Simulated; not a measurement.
# YB12: reading a single point

```yaml
crystal:
  lattice:
    - [0.00000, 3.71687, 3.71687]
    - [3.71687, 0.00000, 3.71687]
    - [3.71687, 3.71687, 0.00000]
  atoms:
    - { symbol: Y, position: [0.00000, 0.00000, 0.00000] }
    - { symbol: B, position: [0.84120, 0.50000, 0.50000] }
    - { symbol: B, position: [0.84120, 0.50000, 0.15880] }
    - { symbol: B, position: [0.50000, 0.84120, 0.15880] }
    - { symbol: B, position: [0.50000, 0.84120, 0.50000] }
    - { symbol: B, position: [0.15880, 0.50000, 0.50000] }
    - { symbol: B, position: [0.50000, 0.15880, 0.50000] }
    - { symbol: B, position: [0.50000, 0.15880, 0.84120] }
    - { symbol: B, position: [0.15880, 0.50000, 0.84120] }
    - { symbol: B, position: [0.15880, 0.84120, 0.50000] }
    - { symbol: B, position: [0.50000, 0.50000, 0.84120] }
    - { symbol: B, position: [0.50000, 0.50000, 0.15880] }
    - { symbol: B, position: [0.84120, 0.15880, 0.50000] }
```

The numbers come from plane-wave PAW DFT: r2SCAN, no spin polarisation, 500 eV, 8×8×8 Γ-centred k points, fermi-dirac occupations (width 0.1 eV). Nothing was relaxed.

(1) What does the stress say?

(2) How is the charge shared?

(3) Metal or insulator?

(4) Which atom feels the largest force, and which way?

Origin: a database entry at a rescaled volume.

## Answers

(1) The pressure is 5.3 GPa (compression positive), so with the atoms held at these fractions the cell would first expand; the forces are large, so a full relaxation may end otherwise.

(2) Bader charges in e: Y +1.85, B -0.15. In the mean Y gives up most and B takes most.

(3) It is a metal, with about 0.99 states/eV a cell as the mean within 0.25 eV of the Fermi level, mostly B p (75 %) and Y d (21 %).

(4) The largest is on B7 (and as large on other atoms): 0.80 eV/Å, components (0.57, 0.00, 0.57). It makes 180° with the line to a nearest neighbour, B5 at 1.67 Å, pointing away from it.

Timing: the run behind this (13 atoms in its input) needed 75 s of wall time on one thread (processor not recorded). The program was a development build.
